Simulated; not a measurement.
## HgS under changes of volume

One of the cells (21.736 Å³/atom); the others are scaled copies at fixed shape and fractional positions:

```
Hg S
1.0
     0.00000    2.79076    2.79076
     2.79076    0.00000    2.79076
     2.79076    2.79076    0.00000
Hg S
1 1
Direct
  0.00000 0.00000 0.00000
  0.50000 0.50000 0.50000
```

Measurements of this composition are mostly on another form, of space group No. 152.

* Program: an electronic-structure code
* Functional: revPBE
* Potentials or basis: built-in PAW
* Cutoff: 420 eV (not typed: the program's choice for these potentials)
* k mesh: 8 × 8 × 8
* Occupations: fermi-dirac, width 0.05 eV
* Spin: no spin polarisation

| volume (Å³/atom) | energy over the lowest point (meV/atom) | pressure (GPa) |
| --- | --- | --- |
| 20.431 | 29.23 | 5.9 |
| 20.866 | 15.61 | 4.2 |
| 21.301 | 6.53 | 2.6 |
| 21.736 | ? | ? |
| 22.170 | 0.00 | 0.0 |
| 22.605 | 1.66 | -1.1 |
| 23.040 | 6.11 | -2.1 |

Task: What does the run at 21.736 Å³/atom give?

Result: Energy over the lowest point 1.49 meV/atom; pressure 1.2 GPa.

Worked out: A Birch-Murnaghan fit of order 3 (a polynomial in V^(-2/3)) to the other rows has its minimum at 22.15 Å³/atom with B0 = V·E''(V) = 59 GPa and B' = 5.2. It gives 1.49 meV/atom at 21.736 Å³/atom, against the run's 1.49, and -dE/dV = 1.2 GPa, against 1.2.

Energies are extrapolated to zero smearing.

Caveats: the PAW data sets come from PBE, with cores solved anew for the run's functional, which leaves a small shift of forces and pressure.

Timing: 7 timed runs behind this (revPBE single point; inputs of 2 atoms) took 0.82 to 1.5 s of wall time each (median 0.86 s), on 2 threads of Arm Neoverse V1. Launch command: `dft run input.yaml --threads 2 --pin off --max-ram 5120MiB --backend cpu --events-out ev --progress --plain --runs-dir out`. The hosts were shared, and the program was a development build.
